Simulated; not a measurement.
KHF2 (started from an entry of an open crystallographic database) with hydrogen sites as listed, relaxed with r2SCAN. The symmetry is I4/mcm (No. 140, tetragonal); conventional cell a = 5.612 Å, c = 6.729 Å, 13.25 Å³ an atom. K has 8 F at 2.74 Å; H has 2 F at 1.14 Å; F has 1 H at 1.14 Å and 4 K at 2.74 Å.

```
K H F
1.0
    -2.80598    2.80598    3.36456
     2.80598   -2.80598    3.36456
     2.80598    2.80598   -3.36456
K H F
2 2 4
Direct
  0.25000 0.25000 0.00000
  0.75000 0.75000 0.00000
  0.50000 0.00000 0.50000
  0.00000 0.50000 0.50000
  0.64341 0.14341 0.78682
  0.14341 0.35659 0.50000
  0.35659 0.85659 0.21318
  0.85659 0.64341 0.50000
```

4 runs of a PAW code on this cell differ in the functional (and in the settings that go with it). Levels are in eV from each run's valence top; v1 is the last filled band, c1 the first empty one.

Run A, mean stress +2.7 GPa (compression positive):
```
point     v4     v3     v2     v1     c1     c2
    Γ  -0.27  -0.12  -0.12  -0.06   7.26  10.00
    X  -0.24  -0.22  -0.20  -0.17   9.97  10.14
    P  -0.33  -0.33  -0.20  -0.20  10.42  10.42
```

Run B, mean stress +0.9 GPa (compression positive):
```
point     v4     v3     v2     v1     c1     c2
    Γ  -0.30  -0.09   0.00   0.00  10.18  13.15
    X  -0.27  -0.23  -0.10  -0.04  12.97  13.21
    P  -0.37  -0.37  -0.07  -0.07  13.49  13.49
```

Run C, mean stress +0.9 GPa (compression positive):
```
point     v4     v3     v2     v1     c1     c2
    Γ  -0.29  -0.08   0.00   0.00   9.40  12.36
    X  -0.26  -0.23  -0.09  -0.04  12.19  12.41
    P  -0.36  -0.36  -0.06  -0.06  12.70  12.70
```

Run D, mean stress 0.0 GPa (compression positive):
```
point     v4     v3     v2     v1     c1     c2
    Γ  -0.27  -0.07  -0.07  -0.05   8.00  10.79
    X  -0.24  -0.20  -0.17  -0.12  10.69  10.92
    P  -0.33  -0.33  -0.14  -0.14  11.19  11.19
```

Q: Match the runs to PBE, r2SCAN, HSE06, PBE0.

A: A is PBE, B is PBE0, C is HSE06, D is r2SCAN. In order of the gap: PBE 7.26, r2SCAN 8.00, HSE06 9.40, PBE0 10.18 eV. The stress vanishes for r2SCAN, which relaxed the cell.

Calculated for a static, non-magnetic cell.

The program warns that its thresholds are loose for a hybrid's stress.

The meshes of the hybrids are coarse, so their gaps aren't converged to the digits shown.

Wall times with 8 atoms in the input: PBE band structure, 4 s on 2 threads; r2SCAN single point, 5.3 s on 2 threads; PBE relaxation, 14 s on 2 threads; r2SCAN relaxation, 19 s on 2 threads; PBE0 single point, 30 s on one NVIDIA H100 GPU, with 2 threads; HSE06 single point, 69 s on one NVIDIA H100 GPU, with 2 threads. They ran on 2 threads of AMD EPYC 7R13 (Zen 3), plus one NVIDIA H100 GPU for 2 of the runs. This isn't a like-for-like benchmark. The hosts were shared, and the program was a development build.
